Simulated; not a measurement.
# TaSe2 under changes of volume

One of the cells (23.469 Å³/atom); the others are scaled copies at fixed shape and fractional positions:

```
CELL_PARAMETERS angstrom
3.50985 0.00000 0.00000
-1.75492 3.03962 0.00000
0.00000 0.00000 6.59960
ATOMIC_POSITIONS crystal
Ta 0.00000 0.00000 0.00000
Se 0.33333 0.66667 0.24661
Se 0.66667 0.33333 0.75339
```

The cell is a database's computed one.

* Program: an electronic-structure code
* Functional: PBE
* Potentials or basis: built-in PAW
* Cutoff: 420 eV (not typed: the program's choice for these potentials)
* k mesh: 9 × 9 × 4
* Occupations: fermi-dirac, width 0.05 eV
* Spin: no spin polarisation

```csv
volume (Å³/atom),energy over the lowest point (meV/atom),pressure (GPa),largest force (eV/Å)
22.061,42.15,8.6,1.292
22.531,21.07,5.9,0.936
23.000,7.49,3.5,0.607
23.469,0.69,1.3,0.303
23.939,0.00,-0.7,0.021
24.408,?,?,?
24.878,14.63,-4.1,0.484
```

Question: What does the run at 24.408 Å³/atom give?

Answer: Energy over the lowest point 4.83 meV/atom; pressure -2.5 GPa; largest force 0.241 eV/Å.

Worked out: A Birch-Murnaghan fit of order 3 (a polynomial in V^(-2/3)) to the other rows has its minimum at 23.76 Å³/atom with B0 = V·E''(V) = 99 GPa and B' = 4.1 at fixed shape and positions, which overstates the stiffness. It gives 4.81 meV/atom at 24.408 Å³/atom, against the run's 4.83, and -dE/dV = -2.5 GPa, against -2.5.

Energies are extrapolated to zero smearing.

Caveats: this functional lacks dispersion, which binds the layers, so the pressure and a relaxed spacing across them are unreliable; forces of over 1 eV/Å show positions far from the minimum, so gaps and moduli don't describe the material at rest (some runs).

Run times: 7 timed runs behind this (PBE single point; inputs of 3 atoms) took 3 to 5.8 s of wall time each (median 3.9 s), on one thread of Intel Xeon at 2.3 GHz. Launch command: `dft run input.yaml --threads 1 --pin off --max-ram 3584MiB --backend cpu --events-out ev --progress --plain --runs-dir out`. The hosts were shared, and the program was a development build.
